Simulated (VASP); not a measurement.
# AgO (C2/c) in VASP: electric field gradients with LDA

Aim: the electric field gradients of AgO with LDA.

Everything below comes from runs of VASP 6.6.1. Logs are shortened: lines on timing, memory, paths and dates and some standing lists are left out, and cuts for length are marked.

## (1) The crystal as given

The structure is monoclinic, space group C2/c (No. 15). Conventional cell: a = 5.027 Å, b = 4.273 Å, c = 5.646 Å, α = 90.00°, β = 94.36°, γ = 90.00°. Around Ag (site symmetry -1) lie 4 O at 2.16 to 2.18 Å. O (site symmetry 2) is surrounded by 4 Ag at 2.16 to 2.18 Å.

The cell comes from a database or a generator and needn't be the stable form of this composition.

## (2) Electric field gradients, LDA

INCAR reads:

```
SYSTEM = AgO
PREC = Accurate ; ENCUT = 520
EDIFF = 1E-8 ; ISMEAR = -1
SIGMA = 0.05 ; LREAL = .FALSE.
LASPH = .TRUE. ; NELM = 100
ALGO = Fast ; ISIF = 2
LWAVE = .FALSE. ; LCHARG = .FALSE.
GGA = CA ; LEFG = .TRUE.
NBANDS = 25
```

KPOINTS reads:

```
regular mesh
0
G
  13 13 7
  0 0 0
```

POSCAR reads:

```
AgO
1.0
    2.5135150000     -2.1365460000      0.0000000000
    2.5135150000      2.1365460000      0.0000000000
   -0.4289680000      0.0000000000      5.6293320000
Ag O
2 2
Direct
    0.0000000000      0.5000000000      0.5000000000
    0.5000000000      0.0000000000      0.0000000000
    0.0248410000      0.9751590000      0.2500000000
    0.9751590000      0.0248410000      0.7500000000
```

Potentials or basis: VASP PAW LDA potentials, release 64 (Ag, O).

Started as:

```console
$ cat potpaw_LDA.64/Ag/POTCAR potpaw_LDA.64/O/POTCAR > POTCAR
$ mpirun -np 1 vasp_std > vasp.out
```

OUTCAR:

```text
SYSTEM = AgO
   PREC = Accurate
   ENCUT = 520
   EDIFF = 1E-8
   ISMEAR = -1
   LREAL = .FALSE.
   LASPH = .TRUE.
   NELM = 100
   ISIF = 2
   GGA = CA

 ion  position               nearest neighbor table
   1  0.000  0.500  0.500-   4 2.16   3 2.16   4 2.18   3 2.18   2 3.54   2 3.54   2 3.54   2 3.54

   2  0.500  0.000  0.000-   3 2.16   4 2.16   4 2.18   3 2.18   1 3.54   1 3.54   1 3.54   1 3.54

   3  0.025  0.975  0.250-   1 2.16   2 2.16   2 2.18   1 2.18
   4  0.975  0.025  0.750-   2 2.16   1 2.16   2 2.18   1 2.18

  LATTYP: Found a base centered monoclinic cell.
 ALAT       =     5.0270300000
 B/A-ratio  =     0.8500231747
 C/A-ratio  =     1.1230592446
 COS(beta)  =    -0.0759820054

  Lattice vectors:

 A1 = (   2.5135150000,  -2.1365460000,   0.0000000000)
 A2 = (   2.5135150000,   2.1365460000,   0.0000000000)
 A3 = (  -0.4289680000,   0.0000000000,   5.6293320000)

Analysis of symmetry for initial positions (statically):
=====================================================================
 Subroutine PRICEL returns:
 Original cell was already a primitive cell.

 Routine SETGRP: Setting up the symmetry group for a
 base centered monoclinic supercell.

 Subroutine GETGRP returns: Found  4 space group operations
 (whereof  2 operations were pure point group operations)
 out of a pool of  4 trial point group operations.

The static configuration has the point symmetry S_2 .
 The point group associated with its full space group is C_2h.

Analysis of symmetry for dynamics (positions and initial velocities):
=====================================================================
 Subroutine PRICEL returns:
 Original cell was already a primitive cell.

 Routine SETGRP: Setting up the symmetry group for a
 base centered monoclinic supercell.

 Subroutine GETGRP returns: Found  4 space group operations
 (whereof  2 operations were pure point group operations)
 out of a pool of  4 trial point group operations.

The dynamic configuration has the point symmetry S_2 .
 The point group associated with its full space group is C_2h.

[... 146 lines left out ...]
  ext. energy  EPLUGINS =         0.00000000
  ---------------------------------------------------
  free energy    TOTEN  =       -19.17789228 eV

  energy without entropy =      -19.16375577  energy(sigma->0) =      -19.17082402

 E-fermi :   3.9740     XC(G=0): -11.1591

 val. band max:        3.9669771309   @ k =  -0.2308   0.3846   0.4286
 cond. band min:       3.9753771367   @ k =  -0.4615   0.0000   0.1429
 fundamental gap:      0.0084000058
 Fermi energy:         3.9740445300

 k-point     1 :       0.0000    0.0000    0.0000
  band No.  band energies     occupation
      1     -14.0824      2.00000
      2     -13.2231      2.00000
      3      -3.0824      2.00000
      4      -1.9627      2.00000
      5      -1.6132      2.00000
      6      -0.3362      2.00000
[... 661 lines left out ...]
     24      15.0916      0.00000
     25      16.0559      0.00000

 [... further k-points ...]

------------------------ aborting loop because EDIFF is reached ----------------------------------------

  FORCE on cell =-STRESS in cart. coord.  units (eV):
  Direction    XX          YY          ZZ          XY          YZ          ZX
  --------------------------------------------------------------------------------------
  -------------------------------------------------------------------------------------
  Total       -4.8722551     -3.6170523     -5.6576209      0.0000000      0.0000000      0.3451456
  in kB     -129.1100386    -95.8483805   -149.9214735      0.0000000      0.0000000      9.1460229
  external PRESSURE =    -124.9599642 kB  Pullay stress =       0.0000000 kB

 VOLUME and BASIS-vectors are now :
 -----------------------------------------------------------------------------
  energy-cutoff  :      520.00
  volume of cell :       60.46
      direct lattice vectors                 reciprocal lattice vectors
     2.513515000 -2.136546000  0.000000000     0.198924614 -0.234022577  0.015158511
     2.513515000  2.136546000  0.000000000     0.198924614  0.234022577  0.015158511
    -0.428968000  0.000000000  5.629332000     0.000000000  0.000000000  0.177640971

 POSITION                                       TOTAL-FORCE (eV/Angst)
 -----------------------------------------------------------------------------------
      1.04227      1.06827      2.81467         0.000000      0.000000     -0.000000
      1.25676     -1.06827      0.00000         0.000000      0.000000     -0.000000
      2.40627      2.03040      1.40733        -0.000000      0.158247     -0.000000
      2.19179     -2.03040      4.22200         0.000000     -0.158247      0.000000
 -----------------------------------------------------------------------------------
    total drift:                                0.000000      0.000000     -0.000000

  FREE ENERGIE OF THE ION-ELECTRON SYSTEM (eV)
  ---------------------------------------------------
  free  energy   TOTEN  =       -19.1778922809 eV

  energy  without entropy=      -19.1637557679  energy(sigma->0) =      -19.17082402

 Electric field gradients (V/A^2)
---------------------------------------------------------------------
 ion       V_xx      V_yy      V_zz      V_xy      V_xz      V_yz
---------------------------------------------------------------------
   1      -6.159    22.362   -16.203   -63.067     3.207   -12.600
   2      -6.159    22.362   -16.203    63.067     3.207    12.600
   3      16.306   -14.717    -1.589     0.000    -6.830    -0.000
   4      16.306   -14.717    -1.589     0.000    -6.830    -0.000
---------------------------------------------------------------------

 Electric field gradients after diagonalization (V/A^2)
 (convention: |V_zz| > |V_xx| > |V_yy|)
----------------------------------------------------------------------
 ion       V_xx      V_yy      V_zz     asymmetry (V_yy - V_xx)/ V_zz
----------------------------------------------------------------------
   1     -57.276   -17.038    74.315       0.541
   2     -57.276   -17.038    74.315       0.541
   3     -14.717    -3.898    18.615       0.581
   4     -14.717    -3.898    18.615       0.581
----------------------------------------------------------------------

           NMR quadrupolar parameters

 Cq : quadrupolar parameter    Cq=e*Q*V_zz/h
 eta: asymmetry parameters     (V_yy - V_xx)/ V_zz
 Q  : nuclear electric quadrupole moment in mb (millibarn)
----------------------------------------------------------------------
 ion       Cq(MHz)       eta       Q (mb)
----------------------------------------------------------------------
   1       0.180       0.541       1.000
   2       0.180       0.541       1.000
   3       0.045       0.581       1.000
   4       0.045       0.581       1.000
----------------------------------------------------------------------
```

stdout:

```text
POSCAR found type information on POSCAR AgO
 POSCAR found :  2 types and       4 ions
 scaLAPACK will be used
 LDA part: xc-table for (Slater(with rela. corr.)+CA(PZ))
 , standard interpolation
 POSCAR, INCAR and KPOINTS ok, starting setup
 FFT: planning ... GRIDC
 FFT: planning ... GRID_SOFT
 FFT: planning ... GRID
 WAVECAR not read
 entering main loop
ion   1
     0.0000553    -8.5995386    -1.6392635    -3.4152395     0.5857537    -1.5875521
     0.0000762    -8.5995385    -1.6392635    -3.4152394     0.5857537    -1.5875521
     0.0001049    -8.5995384    -1.6392635    -3.4152394     0.5857536    -1.5875520
     0.0001445    -8.5995382    -1.6392635    -3.4152393     0.5857536    -1.5875520

     0.0000553    56.9206963    11.4146320    12.4804961    -2.8214762    12.9142450
     0.0000762    56.9028828    11.4112280    12.4747470    -2.8203978    12.9107763
     0.0001049    56.8739127    11.4056981    12.4654111    -2.8186422    12.9051416
     0.0001445    56.8269843    11.3967500    12.4503101    -2.8157951    12.8960248

ion   2
     0.0000553     8.5995386     1.6392635    -3.4152395     0.5857537    -1.5875521
     0.0000762     8.5995385     1.6392635    -3.4152394     0.5857537    -1.5875521
     0.0001049     8.5995384     1.6392635    -3.4152394     0.5857536    -1.5875520
     0.0001445     8.5995382     1.6392635    -3.4152393     0.5857536    -1.5875520

     0.0000553   -56.9206963   -11.4146320    12.4804961    -2.8214762    12.9142450
     0.0000762   -56.9028828   -11.4112280    12.4747470    -2.8203978    12.9107763
     0.0001049   -56.8739127   -11.4056981    12.4654111    -2.8186422    12.9051416
     0.0001445   -56.8269843   -11.3967500    12.4503101    -2.8157951    12.8960248

ion   3

ion   4
```

It took 3.6 min on 1 thread of Intel Xeon 6975P-C (Granite Rapids), shared host; peak memory 0.47 GiB.

What came out:

| Property | Result |
| --- | --- |
| Free energy | -19.1779 eV |
| Pressure | -12.5 GPa |
| Largest force | 0.158 eV/Å |
| Band gap on the k mesh | none (metal or under the smearing width) |

Forces in eV/Å, atoms in the order of the input:
```
Ag   0.000  0.000  0.000
Ag   0.000  0.000  0.000
O    0.000  0.158  0.000
O    0.000 -0.158  0.000
```

Stress tensor (GPa, compression positive):
```
-12.91   0.00   0.91
  0.00  -9.58   0.00
  0.91   0.00 -14.99
```

Electric field gradients, principal values (V/Å²):
| atom | Vxx | Vyy | Vzz |
| --- | --- | --- | --- |
| 1 Ag | -17.038 | -57.276 | 74.315 |
| 2 Ag | -17.038 | -57.276 | 74.315 |
| 3 O | -3.898 | -14.717 | 18.615 |
| 4 O | -3.898 | -14.717 | 18.615 |
